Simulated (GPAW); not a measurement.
# Na (Im-3m) in GPAW: settings compared

One crystal, Na, is run at these levels: SCAN+D3, r2SCAN; tasks: equation of state.

Everything below comes from runs of GPAW 26.7.0. Logs are shortened: lines on timing, memory, paths and dates and some standing lists are left out, and cuts for length are marked. The log counts tension as positive stress, the text compression.

**1. The structure**

The structure is cubic, space group Im-3m (No. 229). Conventional cell: a = 4.282 Å, b = 4.282 Å, c = 4.282 Å, α = 90.00°, β = 90.00°, γ = 90.00°. Around Na (site symmetry m-3m) lie 8 Na at 3.71 Å.

**2. Equation of state, SCAN+D3**

File run.py:

```python
from ase.calculators.mixing import SumCalculator
from ase.eos import EquationOfState
from ase.io import Trajectory, read
from ase.units import GPa
from dftd3.ase import DFTD3
from gpaw import GPAW, PW

atoms = read('Na.cif')

traj = Trajectory('eos.traj', 'w')
volumes, energies = [], []
for x in [0.94, 0.96, 0.98, 1.0, 1.02, 1.04, 1.06]:
    a = atoms.copy()
    a.set_cell(atoms.cell * x**(1 / 3), scale_atoms=True)
    calc = GPAW(mode=PW(800),
                xc='MGGA_X_SCAN+MGGA_C_SCAN',
                kpts={'size': (7, 7, 7), 'gamma': True},
                occupations={'name': 'fermi-dirac', 'width': 0.05},
                nbands=10,
                convergence={'density': 1e-05, 'energy': 1e-05},
                maxiter=150,
                txt=f'eos-{x:.2f}.txt')
    a.calc = SumCalculator([calc, DFTD3(method='scan', damping='d3zero')])
    energies.append(a.get_potential_energy())
    volumes.append(a.get_volume())
    p = -a.get_stress()[:3].mean() / GPa
    calc.write(f'eos-{x:.2f}.gpw')
    traj.write(a)
    print(f'{x:.2f} {volumes[-1]:10.4f} A^3 {energies[-1]:14.6f} eV {p:9.3f} GPa', flush=True)

v0, e0, B = EquationOfState(volumes, energies, eos='birchmurnaghan').fit()
print(f'V0 = {v0:.4f} A^3, E0 = {e0:.6f} eV, B0 = {B / GPa:.2f} GPa')
```

File Na.cif:

```cif
data_Na
_cell_length_a 3.70832078
_cell_length_b 3.70832078
_cell_length_c 3.70832078
_cell_angle_alpha 109.47122063
_cell_angle_beta 109.47122063
_cell_angle_gamma 109.47122063
_space_group_name_H-M_alt 'P1'
_space_group_name_Hall 'P 1'
_space_group_IT_number 1
loop_
_space_group_symop_operation_xyz
'x,y,z'
loop_
_atom_site_label
_atom_site_type_symbol
_atom_site_symmetry_multiplicity
_atom_site_Wyckoff_symbol
_atom_site_fract_x
_atom_site_fract_y
_atom_site_fract_z
_atom_site_occupancy
Na1 Na 1 a 0.0000000000 0.0000000000 0.0000000000 1
```

Potentials or basis: GPAW PAW data sets (gpaw-data 1.2.1), pw.

Launch:

```sh
> OMP_NUM_THREADS=1 python run.py
```

Standard output:

```text
__  _  _
 | _ |_)|_||  |
 |__||  | ||/\| - 26.7.0

Input parameters:
  mode=PW(ecut=800.0),
  convergence={'density': 1e-05, 'energy': 1e-05},
  kpts=MonkhorstPack(size=(7, 7, 7), gamma=True),
  maxiter=150,
  nbands=10,
  occupations=Occupations(name='fermi-dirac', width=0.05),
  xc=XC(name='MGGA_X_SCAN+MGGA_C_SCAN')

Diagonalizing LCAO Hamiltonian
Converting LCAO to pw mode

       Na

Atoms  # Å, Bohr magnetons
|   | symbol |        x |        y |        z |    initial magnetic moments |
|---|--------|----------|----------|----------|-----------------------------|
| 0 |     Na | 0.000000 | 0.000000 | 0.000000 | ( 0.0000,  0.0000,  0.0000) |

Unit cell  # Å
| periodic |         x |         y |        z |  lengths |     angles |
|----------|-----------|-----------|----------|----------|------------|
|      yes |  3.632620 |  0.000000 | 0.000000 | 3.632620 | 109.471221 |
|      yes | -1.210873 |  3.424867 | 0.000000 | 3.632620 | 109.471221 |
|      yes | -1.210873 | -1.712433 | 2.966021 | 3.632620 | 109.471221 |

Number of symmetries: 48
Symmetry operations  # r_c * U_cc + t_c -> r_c
|    | kind |            matrix            |
|----|------|------------------------------|
|  0 |  σ   |  1, 1, 1,  0, 0,-1,  0,-1, 0 |
|  1 |  C4  |  1, 1, 1,  0, 0,-1, -1, 0, 0 |
|  2 |  C2  |  1, 1, 1,  0,-1, 0,  0, 0,-1 |
|  3 |  S6  |  1, 1, 1,  0,-1, 0, -1, 0, 0 |
|  4 |  S6  |  1, 1, 1, -1, 0, 0,  0, 0,-1 |
|  5 |  C4  |  1, 1, 1, -1, 0, 0,  0,-1, 0 |
|  6 |  E   |  1, 0, 0,  0, 1, 0,  0, 0, 1 |
|  7 |  σ   |  1, 0, 0,  0, 1, 0, -1,-1,-1 |
|  8 |  σ   |  1, 0, 0,  0, 0, 1,  0, 1, 0 |
|  9 |  C3  |  1, 0, 0,  0, 0, 1, -1,-1,-1 |
| 10 |  C3  |  1, 0, 0, -1,-1,-1,  0, 1, 0 |
| 11 |  σ   |  1, 0, 0, -1,-1,-1,  0, 0, 1 |
| 12 |  σ   |  0, 1, 0,  1, 0, 0,  0, 0, 1 |
| 13 |  C2  |  0, 1, 0,  1, 0, 0, -1,-1,-1 |
| 14 |  C3  |  0, 1, 0,  0, 0, 1,  1, 0, 0 |
| 15 |  S4  |  0, 1, 0,  0, 0, 1, -1,-1,-1 |
| 16 |  S4  |  0, 1, 0, -1,-1,-1,  1, 0, 0 |
| 17 |  C3  |  0, 1, 0, -1,-1,-1,  0, 0, 1 |
| 18 |  C3  |  0, 0, 1,  1, 0, 0,  0, 1, 0 |
| 19 |  S4  |  0, 0, 1,  1, 0, 0, -1,-1,-1 |
| 20 |  σ   |  0, 0, 1,  0, 1, 0,  1, 0, 0 |
| 21 |  C3  |  0, 0, 1,  0, 1, 0, -1,-1,-1 |
| 22 |  C2  |  0, 0, 1, -1,-1,-1,  1, 0, 0 |
| 23 |  S4  |  0, 0, 1, -1,-1,-1,  0, 1, 0 |
| 24 |  C4  |  0, 0,-1,  1, 1, 1,  0,-1, 0 |
| 25 |  σ   |  0, 0,-1,  1, 1, 1, -1, 0, 0 |
| 26 |  S6  |  0, 0,-1,  0,-1, 0,  1, 1, 1 |
| 27 |  C2  |  0, 0,-1,  0,-1, 0, -1, 0, 0 |
| 28 |  C4  |  0, 0,-1, -1, 0, 0,  1, 1, 1 |
| 29 |  S6  |  0, 0,-1, -1, 0, 0,  0,-1, 0 |
| 30 |  S6  |  0,-1, 0,  1, 1, 1,  0, 0,-1 |
| 31 |  C4  |  0,-1, 0,  1, 1, 1, -1, 0, 0 |
| 32 |  C4  |  0,-1, 0,  0, 0,-1,  1, 1, 1 |
| 33 |  S6  |  0,-1, 0,  0, 0,-1, -1, 0, 0 |
| 34 |  σ   |  0,-1, 0, -1, 0, 0,  1, 1, 1 |
| 35 |  C2  |  0,-1, 0, -1, 0, 0,  0, 0,-1 |
| 36 |  C2  | -1, 0, 0,  1, 1, 1,  0, 0,-1 |
| 37 |  S6  | -1, 0, 0,  1, 1, 1,  0,-1, 0 |
| 38 |  S6  | -1, 0, 0,  0, 0,-1,  1, 1, 1 |
| 39 |  C2  | -1, 0, 0,  0, 0,-1,  0,-1, 0 |
| 40 |  C2  | -1, 0, 0,  0,-1, 0,  1, 1, 1 |
| 41 |  i   | -1, 0, 0,  0,-1, 0,  0, 0,-1 |
| 42 |  S4  | -1,-1,-1,  1, 0, 0,  0, 1, 0 |
| 43 |  C3  | -1,-1,-1,  1, 0, 0,  0, 0, 1 |
| 44 |  C3  | -1,-1,-1,  0, 1, 0,  1, 0, 0 |
| 45 |  σ   | -1,-1,-1,  0, 1, 0,  0, 0, 1 |
| 46 |  S4  | -1,-1,-1,  0, 0, 1,  1, 0, 0 |
| 47 |  C2  | -1,-1,-1,  0, 0, 1,  0, 1, 0 |

BZ-sampling:
  Number of BZ points: 343
  Number of IBZ points: 20

  Monkhorst-Pack size: [7, 7, 7]
  Monkhorst-Pack shift: [0, 0, 0]

K-points  # in reciprocal-cell coordinates
|     |                                coordinates |     weight |
|-----|--------------------------------------------|------------|
|   0 | (  0.00000000,   0.00000000,   0.00000000) | 0.00291545 |
|   1 | (  0.14285714,   0.00000000,   0.00000000) | 0.03498542 |
|   2 | (  0.14285714,   0.14285714,  -0.14285714) | 0.01749271 |
|   3 | (  0.28571429,   0.00000000,  -0.14285714) | 0.06997085 |
|   4 | (  0.28571429,   0.00000000,   0.00000000) | 0.03498542 |
|   5 | (  0.28571429,   0.14285714,  -0.14285714) | 0.06997085 |
|   6 | (  0.28571429,   0.28571429,  -0.28571429) | 0.01749271 |
|   7 | (  0.28571429,   0.28571429,   0.28571429) | 0.02332362 |
|   8 | (  0.42857143,  -0.14285714,  -0.14285714) | 0.02332362 |
|   9 | (  0.42857143,   0.00000000,  -0.14285714) | 0.13994169 |
| ... |                                            |            |
|  19 | (  0.42857143,   0.42857143,   0.42857143) | 0.02332362 |

Plane wave coefficients: 1913
Cutoff: 800.0 eV

Spin-components: 1 (collinear spins)
Bands:           10
Projectors:      5
Spin-degeneracy: 2
Datatype:        complex128

Parallelization:
  kpt:    1
  domain: 1
  band:   1

Density:
  Valence electrons: 7.0
  Components: 1
  Grid points: [24 24 24]
  Charge: 0.0  # |e|

Potential:
  Grid points: [24 24 24]

species:
  Na:
    name:    Sodium
    Z:       11.0
    valence: 7
    core:    4
    charge:  0.0  # [|e|]
    compensation charges:
      type: gauss
      rc: 0.37  # [Å]
      lmax: 2
    cutoffs:
      filter: 2.17  # [Å]
      core: 2.59  # [Å]
    projectors
    | kind |    occ | energy [eV] | rcut [Å] |
    |------|--------|-------------|----------|
    |   3s |  1.000 |      -2.744 |    1.201 |
    |   2p |  6.000 |     -28.672 |    1.217 |
    |   3p |  0.000 |      -0.743 |    1.217 |
    |    s |        |      24.468 |    1.201 |
    |    d |        |       0.000 |    1.238 |

    Using partial waves for Na as LCAO basis

Reference energy: -4418.610498  # eV

eigensolver:
  PPCG
  Converge bands: occupied
  niter=2

density mixing:
  MSR1-Mixer
  Pratt-step length: 0.05
  Maximum mixing coefficient: 0.75
  Old densities: 10
  SVD Regularization: 0.005
  Good broyden scale: 1.0
  Trust region scale: 1.0
  Backstep threshold: 4.0
  History deletion threshold: 6.0
  Fourier metric: weight=20.0, sigma=0.015

occupation numbers:
  Fermi-Dirac:
    width: 0.0500  # eV

poisson solver:
  ecut: 6400.0  # eV

xc functional:
  name: MGGA_X_SCAN+MGGA_C_SCAN with 2 nearest neighbor stencil

convergence criteria:
- Maximum integral of absolute [dens]ity change: 1e-05 electrons / valence electron
- Maximum [total energy] change in last 3 cyles: 1e-05 eV / valence electron
- Maximum integral of absolute [eigenst]ate change: 4e-08 eV^2 / valence electron
maximum number of iterations: 150

SCF iterations
|iter     | |      energy | eigst |  dens |
|---------|-|-------------|-------|-------|
|iter:   1| |   -4.193950 | -1.55 |       |
|iter:   2| |   -4.178500 | -1.53 | -1.69 |
|iter:   3| |   -4.180029 | -1.80 | -1.61 |
|iter:   4| |   -4.168678 | -2.56 | -1.65 |
|iter:   5| |   -4.167163 | -3.11 | -2.05 |
|iter:   6| |   -4.167296 | -3.93 | -2.86 |
|iter:   7| |   -4.167311 | -4.43 | -3.28 |
|iter:   8| |   -4.167303c| -4.83 | -3.84 |
|iter:   9| |   -4.167299c| -5.17 | -4.50 |
|iter:  10| |   -4.167296c| -5.38 | -4.54 |
|iter:  11| |   -4.167294c| -5.64 | -4.90 |
|iter:  12| |   -4.167293c| -5.86 | -4.75 |
|iter:  13| |   -4.167292c| -6.10 | -5.33c|
|iter:  14| |   -4.167292c| -6.33 | -4.95 |
|iter:  15| |   -4.167292c| -6.57 | -5.73c|
|iter:  16| |   -4.167292c| -6.78 | -5.16c|
|iter:  17| |   -4.167292c| -7.00 | -5.79c|
|iter:  18| |   -4.167292c| -7.24 | -5.36c|
|iter:  19| |   -4.167292c| -7.48c| -7.04c|

Converged in 19 steps
Energy contributions relative to reference atoms: (reference = -4418.610498)

Energy contributions:
  Kinetic:           6.160511
  Coulomb:          -5.384164
  Zero:             -0.024815
  External:          0.000000
  Xc:               -4.916428
  Entropy:          -0.004790
  Spinorbit:         0.000000
  ----------------------------
  Free energy:      -4.169686
  Extrapolated:     -4.167292

dipole moment: (-1.123030, -1.588205, -2.750851)  # |e|*Ang

Fermi level: 0.234
Eigenvalues  # (at kpt = [0.000, 0.000, 0.000])
| band index |      eig [eV] | occ [0-2] |
|------------|---------------|-----------|
|          0 |       -25.720 |     2.000 |
|          1 |       -25.720 |     2.000 |
|          2 |       -25.720 |     2.000 |
|          3 |        -3.100 |     2.000 |
|          4 |        12.422 |     0.000 |
|          5 |        12.422 |     0.000 |
|          6 |        12.422 |     0.000 |
|          7 |        13.461 |     0.000 |
|          8 |        13.461 |     0.000 |
|          9 |        14.089 |     0.000 |

No gap
No difference between direct/indirect transitions

Stress tensor  # eV/Ang^3
|         x |         y |         z |
|-----------|-----------|-----------|
| -0.000377 |  0.000000 |  0.000000 |
|  0.000000 | -0.000377 |  0.000000 |
|  0.000000 |  0.000000 | -0.000377 |

# Writing to eos-0.94.gpw (mode='')
```

eos-0.98.txt:

```text
SCF iterations
|iter     | |      energy | eigst |  dens |
|---------|-|-------------|-------|-------|
|iter:   1| |   -4.196833 | -1.62 |       |
|iter:   2| |   -4.179337 | -1.54 | -1.69 |
|iter:   3| |   -4.189144 | -1.69 | -1.61 |
|iter:   4| |   -4.167056 | -1.69 | -1.07 |
|iter:   5| |   -4.166431 | -3.32 | -2.26 |
|iter:   6| |   -4.166411 | -3.42 | -2.66 |
[... 43 lines left out ...]
|          7 |        13.035 |     0.000 |
|          8 |        13.035 |     0.000 |
|          9 |        13.646 |     0.000 |

No gap
No difference between direct/indirect transitions

Stress tensor  # eV/Ang^3
|         x |         y |         z |
|-----------|-----------|-----------|
|  0.001541 | -0.000000 | -0.000000 |
| -0.000000 |  0.001541 | -0.000000 |
| -0.000000 | -0.000000 |  0.001541 |

# Writing to eos-0.98.gpw (mode='')
```

It took 3.8 min on 1 thread of Arm Neoverse V2, shared host; peak memory 0.41 GiB.

What came out:

```yaml
Equilibrium_volume: "36.17 Å³/atom (rough: see the caveat)"
Bulk_modulus: 8.1 GPa (rough)
```

Energy against volume, from the lowest point:
```
volume (Å³/atom)  energy (meV/atom)
          36.901               0.00
          37.686               1.16
          38.471               3.02
          39.256               5.52
          40.041               8.61
          40.827              12.22
          41.612              16.30
```

Caveat: the minimum lies near or beyond the end of the volumes run; the PAW data sets were made with another functional, which shifts forces and pressure a little.

**3. Equation of state, r2SCAN**

Edit run.py of step 2 so:

```diff
@@ -1,2 +1 @@
-from ase.calculators.mixing import SumCalculator
 from ase.eos import EquationOfState
@@ -4,6 +3,5 @@
 from ase.units import GPa
-from dftd3.ase import DFTD3
 from gpaw import GPAW, PW
 
-atoms = read('Na.cif')
+atoms = read('Na.xyz')
 
@@ -15,3 +13,3 @@
     calc = GPAW(mode=PW(800),
-                xc='MGGA_X_SCAN+MGGA_C_SCAN',
+                xc='MGGA_X_R2SCAN+MGGA_C_R2SCAN',
                 kpts={'size': (7, 7, 7), 'gamma': True},
@@ -22,4 +20,4 @@
                 txt=f'eos-{x:.2f}.txt')
-    a.calc = SumCalculator([calc, DFTD3(method='scan', damping='d3zero')])
-    energies.append(a.get_potential_energy())
+    a.calc = calc
+    energies.append(a.get_potential_energy(force_consistent=True))
     volumes.append(a.get_volume())
```

File Na.xyz:

```xyz
1
Lattice="-2.1410000000 2.1410000000 2.1410000000 2.1410000000 -2.1410000000 2.1410000000 2.1410000000 2.1410000000 -2.1410000000" Properties=species:S:1:pos:R:3 pbc="T T T"
Na     0.0000000000      0.0000000000      0.0000000000
```

Potentials or basis: GPAW PAW data sets (gpaw-data 1.2.1), pw.

Launch:

```sh
> OMP_NUM_THREADS=1 python run.py
```

Wall time 1.8 min (1 thread of Arm Neoverse V2, shared host); peak memory 0.42 GiB.

The run converged. Its results:

- Equilibrium volume: 37.72 Å³/atom (rough: see the caveat)
- Bulk modulus: 7.7 GPa (rough)

Energy against volume, from the lowest point:
| volume (Å³/atom) | energy (meV/atom) |
| --- | --- |
| 36.901 | 0.42 |
| 37.686 | 0.00 |
| 38.471 | 0.32 |
| 39.256 | 1.39 |
| 40.041 | 3.11 |
| 40.827 | 5.43 |
| 41.612 | 8.28 |

Caveat: the PAW data sets were made with another functional, which shifts forces and pressure a little.
